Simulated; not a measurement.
Crystal: Se.

```
Se
1.0
     4.36620    0.00000    0.00000
    -2.18310    3.78124    0.00000
     0.00000    0.00000    4.95360
Se
3
Direct
  0.77460 0.77460 0.00000
  0.00000 0.22540 0.66667
  0.22540 0.00000 0.33333
```

| Property | Result |
| --- | --- |
| Program | unnamed code |
| Task | relaxation of cell and atoms |
| Functional | PBEsol |
| Dispersion | D3(BJ)-ATM |
| Potentials or basis | built-in PAW |
| Cutoff | 420 eV (not typed: the program's choice for these potentials) |
| k mesh | 7 × 7 × 6 |
| Occupations | fermi-dirac, width 0.05 eV |
| Spin | no spin polarisation |

At the start: volume 27.26 Å³/atom.

Problem. Where does the relaxation end?

Solution. It ends after 8 steps and the volume is 22.57 Å³/atom (-17.2 %); space group P3_121 (No. 152, to 0.05 Å).

The path:
```tsv
step	energy change (eV)	largest force (eV/Å)	volume (Å³)
1	0.0000	0.2805	81.78
2	-0.1131	0.3135	72.64
3	-0.1804	0.1339	67.24
4	-0.1946	0.0372	67.24
5	-0.1949	0.0231	68.14
6	-0.1954	0.0126	67.73
7	-0.1954	0.0002	67.71
8	-0.1944	0.0001	67.71
```

Final structure:
```cif
data_structure
_symmetry_space_group_name_H-M 'P 1'
_symmetry_Int_Tables_number 1
_cell_length_a 3.9002
_cell_length_b 3.9002
_cell_length_c 5.1395
_cell_angle_alpha 90.000
_cell_angle_beta 90.000
_cell_angle_gamma 120.000
_cell_volume 67.71
loop_
_atom_site_label
_atom_site_type_symbol
_atom_site_fract_x
_atom_site_fract_y
_atom_site_fract_z
_atom_site_occupancy
Se1 Se 0.74031 0.74031 0.00000 1
Se2 Se 0.00000 0.25969 0.66667 1
Se3 Se 0.25969 0.00000 0.33333 1
```

Caveat: the volume moved by over 15 %; the plane-wave basis is chosen anew once the cell has moved, so the energies of steps on either side of that aren't comparable; the PAW data sets come from PBE, with cores solved anew for the run's functional, which leaves a small shift of forces and pressure.

Run time: the run behind this (3 atoms in its input) took 46 s (wall time) on 2 threads of Arm Neoverse V1, with a peak memory of 0.36 GiB. Command: `dft run input.yaml --threads 2 --pin off --max-ram 5632MiB --backend cpu --events-out ev --progress --plain --runs-dir out`. The host was shared, and the program was a development build.
